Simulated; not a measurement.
KI:

```
CELL_PARAMETERS angstrom
0.00000 3.53277 3.53277
3.53277 0.00000 3.53277
3.53277 3.53277 0.00000
ATOMIC_POSITIONS crystal
I 0.50000 0.50000 0.50000
K 0.00000 0.00000 0.00000
```

Base run:

| Item | Value |
| --- | --- |
| Program | unnamed code |
| Functional | PBE |
| Potentials or basis | all-electron LAPW, scalar-relativistic |
| Cutoff | 116 eV (chosen from the basis error) |
| Basis error allowed | 0.001 eV/atom |
| k mesh | 7 × 7 × 7 |
| Occupations | fermi-dirac, width 0.05 eV |
| Spin | no spin polarisation |

Its results: band gap on the k mesh 3.97 eV, direct; pressure 0.6 GPa.

Task: The run is repeated on the same cell with these changes: functional from PBE to r2SCAN. What comes out?

Result: Band gap on the k mesh 4.61 eV, direct; pressure 0.1 GPa.

r2SCAN gives the wider gap, since meta-GGAs in the generalised Kohn-Sham scheme recover part of the derivative discontinuity.

Caveats: spin-orbit coupling is left out, which moves the levels of the heavy elements.

Wall time of the runs with 2 atoms in the input: PBE band structure, 8.2 s; r2SCAN band structure, 10 s. They ran on one thread of Arm Neoverse V1. Each time covers all that its run computed. The hosts were shared, and the program was a development build.
